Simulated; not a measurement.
# Mg2Sn (antifluorite type): Wannier functions and tight-binding models

Where do the localised orbitals of Mg2Sn (antifluorite type) sit, how far are they spread, and how do the settings change that? The runs, in order: PBE, anion s p, 4×4×4; PBE, anion s p, 6×6×6; PBE, anion p, 4×4×4; PBE, all s p, disentangled, 4×4×4; r2SCAN, anion s p, 4×4×4; r2SCAN, all s p, disentangled, 4×4×4; HSE06, anion s p, 4×4×4; HSE06, anion p, 4×4×4 (level, trial orbitals, Wannier mesh).

Program: an electronic-structure code. Level of theory: plane waves, PAW. These are calculated values, not measurements.

3 further runs of the same task are left out: 3 that didn't finish. Runs told in other sessions of the task aren't counted.

**1. The structure to begin with**

It takes space group Fm-3m (No. 225, cubic). Conventional cell: a = 6.760 Å, b = 6.760 Å, c = 6.760 Å, α = 90.00°, β = 90.00°, γ = 90.00°. Sn (site symmetry m-3m) has 8 Mg at 2.93 Å in its first shell of neighbours. Around Mg (site symmetry -43m) lie 4 Sn at 2.93 Å.

Coordinates:

```cif
data_structure
_symmetry_space_group_name_H-M 'P 1'
_symmetry_Int_Tables_number 1
_cell_length_a 4.7800
_cell_length_b 4.7800
_cell_length_c 4.7800
_cell_angle_alpha 60.000
_cell_angle_beta 60.000
_cell_angle_gamma 60.000
_cell_volume 77.22
loop_
_atom_site_label
_atom_site_type_symbol
_atom_site_fract_x
_atom_site_fract_y
_atom_site_fract_z
_atom_site_occupancy
Sn1 Sn 0.00000 0.00000 0.00000 1
Mg1 Mg 0.25000 0.25000 0.25000 1
Mg2 Mg 0.75000 0.75000 0.75000 1
```

Cell and atoms come from an earlier r2SCAN relaxation. No run includes spin-orbit coupling, which matters for Sn.

**2. PBE, anion s p, 4×4×4**

Input file input.yaml:

```yaml
crystal:
  lattice:
    - [0.0, 3.3799352826, 3.3799352826]
    - [3.3799352826, 0.0, 3.3799352826]
    - [3.3799352826, 3.3799352826, 0.0]
  atoms:
    - { symbol: Sn, position: [0.0, 0.0, 0.0] }
    - { symbol: Mg, position: [0.25, 0.25, 0.25] }
    - { symbol: Mg, position: [0.75, 0.75, 0.75] }
kpoints:
  mp_grid: { grid: [6, 6, 6] }
  band_path:
    path:
      - [[0.0, 0.0, 0.0], [0.5, -1.319093460657e-35, 0.5], [0.625, 0.25, 0.625]]
      - [[0.375, 0.375, 0.75], [0.0, 0.0, 0.0], [0.5, 0.5, 0.5], [0.5, 0.25, 0.75], [0.5, -1.319093460657e-35, 0.5]]
    npoints: 10
hamiltonian:
  xc: pbe
scf:
  occupations: { method: fermi_dirac, width: 0.02 }
  n_extra_bands: 6
output:
  forces: false
  stress: false
  eigenvalues: true
  wannier:
    kmesh: [4, 4, 4]
    projections: [{ species: Sn, l: s, shell: 5 }, { species: Sn, l: p, shell: 5 }]
    minimise: true
    write_hr: true
    conv_tol: 1.0e-08
    max_iter: 3000
  write_density: true
  write_potential: true
  elf: true
  volumetric_format: npy
```

The run is started by

```bash
> dft run input.yaml --threads 4 --pin off --max-ram 3686MiB --backend cpu --events-out ev --progress --plain --runs-dir out
```

The runs that follow: PBE, anion s p, 6×6×6; PBE, anion p, 4×4×4; PBE, all s p, disentangled, 4×4×4; r2SCAN, anion s p, 4×4×4; r2SCAN, all s p, disentangled, 4×4×4; HSE06, anion s p, 4×4×4; HSE06, anion p, 4×4×4.

**Question.** What will the summary of the whole plan be? Wanted: total spread, PBE, anion s p, 4×4×4; total spread, PBE, anion s p, 6×6×6; total spread, PBE, anion p, 4×4×4; total spread, PBE, all s p, disentangled, 4×4×4; total spread, r2SCAN, anion s p, 4×4×4; total spread, r2SCAN, all s p, disentangled, 4×4×4; total spread, HSE06, anion s p, 4×4×4; total spread, HSE06, anion p, 4×4×4; centres of the first set.

The runs gave:

| quantity | value |
| --- | --- |
| total spread, PBE, anion s p, 4×4×4 | 12.54 Å² over 4 functions |
| total spread, PBE, anion s p, 6×6×6 | 15.04 Å² over 4 functions |
| total spread, PBE, anion p, 4×4×4 | 12.81 Å² over 3 functions |
| total spread, PBE, all s p, disentangled, 4×4×4 | 23.72 Å² over 12 functions |
| total spread, r2SCAN, anion s p, 4×4×4 | 12.16 Å² over 4 functions |
| total spread, r2SCAN, all s p, disentangled, 4×4×4 | 25.88 Å² over 12 functions |
| total spread, HSE06, anion s p, 4×4×4 | 12.25 Å² over 4 functions |
| total spread, HSE06, anion p, 4×4×4 | 12.58 Å² over 3 functions |
| centres of the first set | 0.82 Å from the nearest atom |

What this shows: With PBE, anion s p, 4×4×4 the 4 functions move off the atoms, with a mean spread of 3.14 Å²; 80 % of the total is gauge invariant. The total spread goes from 12.54 Å² on 4×4×4 to 15.04 Å² on 6×6×6: finite differences in k understate it on coarse meshes, while the largest miss of a band goes from 0.30 to 0.13 eV. On one set and mesh the functional gives 12.54 (PBE), 12.16 (r2SCAN), 12.25 (HSE06) Å². The disentangled models miss some band by up to 1.5 eV, which may lie outside their frozen windows.

**Sources of the measured values.**

Q: What is the lattice constant?
A: Single-crystal X-ray diffraction on melt-grown, Mg-deficient crystals gives 6.7625 ± 0.0002 Å at about 5.6% Mg vacancies and 6.7576 ± 0.0002 Å at about 12% [2]. X-ray diffraction on material formed by magnesiating a Bi–Sn film electrode gives 6.759 Å [1].

Q: Does the spread matter for a comparison?
A: Hardly. The three values lie within 0.005 Å of each other, less than the usual difference between density functionals. The cell shrinks as the argon pressure during growth rises [2], so the less deficient crystal is the nearer match to a stoichiometric cell.

Q: What is the Seebeck coefficient?
A: At 300 K, undoped n-type ingots give −166 μV/K when grown under 0.6 atm of argon and −115 μV/K at the highest pressure, a difference put down to electron concentration [2]. A calculation needs the carrier density of each ingot, not that of an ideal intrinsic crystal.

Q: At what voltage does tin take up magnesium?
A: Bi–Sn film electrodes show a discharge plateau near 0.16 V against Mg²⁺/Mg, assigned to magnesiation of Sn [1]. Measured under current, it should lie somewhat below the equilibrium voltage.

Sources

[1] "Enhancing Magnesium-Ion Storage in a Bi–Sn Anode through Dual-Phase Engineering" (2024, doi:10.1021/acsami.4c11272)
[2] "Control of the Thermoelectric Properties of Mg2Sn Single Crystals via Point-Defect Engineering" (2020, doi:10.1038/s41598-020-58998-1)

Run times: 8 timed runs behind this (inputs of 3 atoms) needed 1.6 to 28 s of wall time each (median 3.2 s), on 4 threads of Arm Neoverse V2. The hosts were shared, so the times are rough. The program was a development build.
